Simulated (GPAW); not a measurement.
Input of a GPAW 26.7.0 run:

File run.py:

```python
from ase.io import read
from gpaw import PW
from gpaw.dft import DFT

atoms = read('POSCAR')

dft = DFT(atoms,
          mode=PW(600),
          xc='PBE',
          kpts={'size': (8, 8, 8), 'gamma': True},
          occupations={'name': 'fermi-dirac', 'width': 0.05},
          nbands=20,
          convergence={'density': 1e-05, 'energy': 1e-05},
          maxiter=150,
          txt='gpaw.txt')
print(f'Energy: {dft.calculate_energy():.6f} eV')
print('Forces (eV/A):')
print(dft.calculate_forces().round(4))
print('Stress (eV/A^3):', dft.calculate_stress().round(6))
dft.write_gpw_file('gs.gpw')
```

The input POSCAR:

```
BiSe
1.0
    0.0000000000      2.9950000000      2.9950000000
    2.9950000000      0.0000000000      2.9950000000
    2.9950000000      2.9950000000      0.0000000000
Bi Se
1 1
Direct
    0.0000000000      0.0000000000      0.0000000000
    0.5000000000      0.5000000000      0.5000000000
```

Potentials or basis: GPAW PAW data sets (gpaw-data 1.2.1), pw.

The run is started by

```console
$ OMP_NUM_THREADS=1 python run.py
```

Problem. Estimate the band gap on the k mesh.

Solution. None (metal or under the smearing width).

Problem. Predict the pressure.

Solution. 5.7 GPa.

Caveat: spin-orbit coupling is left out, which moves the levels of the heavy elements.

Time and hardware: the PBE single point behind this (2 atoms in its input) took 10 s of wall time on one thread of Intel Xeon 6975P-C (Granite Rapids). The host was shared with other jobs.
